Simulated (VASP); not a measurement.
Runs of VASP 6.6.1 on SiC (Moissanite 3C). Symmetry: F-43m, No. 216, cubic system. The conventional cell has a = 4.358 Å, b = 4.358 Å, c = 4.358 Å, α = 90.00°, β = 90.00°, γ = 90.00°. Around Si (site symmetry -43m) lie 4 C at 1.89 Å. Around C (site symmetry -43m) lie 4 Si at 1.89 Å. 

```csv
task,level,cell,k mesh,cutoff (eV),grid for exact exchange (PRECFOCK),exchange at q = 0,mesh quality,gap on the mesh (eV),pressure (GPa),relaxed volume (Å³/atom)
relaxation of cell and atoms,PBEsol+D3,relaxed,10 × 10 × 10,600,-,-,not flagged,1.23,0.0,(a)
relaxation of cell and atoms,PBEsol+D3(BJ),relaxed,10 × 10 × 10,600,-,-,not flagged,(b),0.0,10.17
band structure,HF,as given,5 × 5 × 5,520,Normal,truncated,coarse,-,0.2,-
relaxation of cell and atoms,HF,relaxed,5 × 5 × 5,600,Normal,default,coarse,9.43,-0.1,-
```

Alike in all rows: potentials or basis VASP PAW PBE potentials, release 64 (Si, C); no spin polarisation; smearing fermi-dirac 0.05 eV.

Estimate the missing entries.

(a) 10.28; (b) 1.22.

Caveats: some runs use coarse meshes; the PAW data sets were made with another functional, which shifts forces and pressure a little; the relaxation stopped at its first step, so nothing moved (some runs); an odd mesh through Γ misses points on the zone boundary, where band edges often lie (some runs).

Runs at the PBE level aren't shown here.

Wall times with 2 atoms in the input: PBEsol+D3 cell relaxation, 17 s; PBEsol+D3(BJ) cell relaxation, 20 s; HF cell relaxation, 3.1 min; HF band structure, 10 min. They ran on one MPI rank of Intel Xeon Platinum 8375C (Ice Lake) or Intel Xeon Platinum 8488C (Sapphire Rapids). Launch command: `mpirun -np 1 vasp_std > vasp.out`. Each time covers all that its run computed. The hosts were shared, so the times are rough.
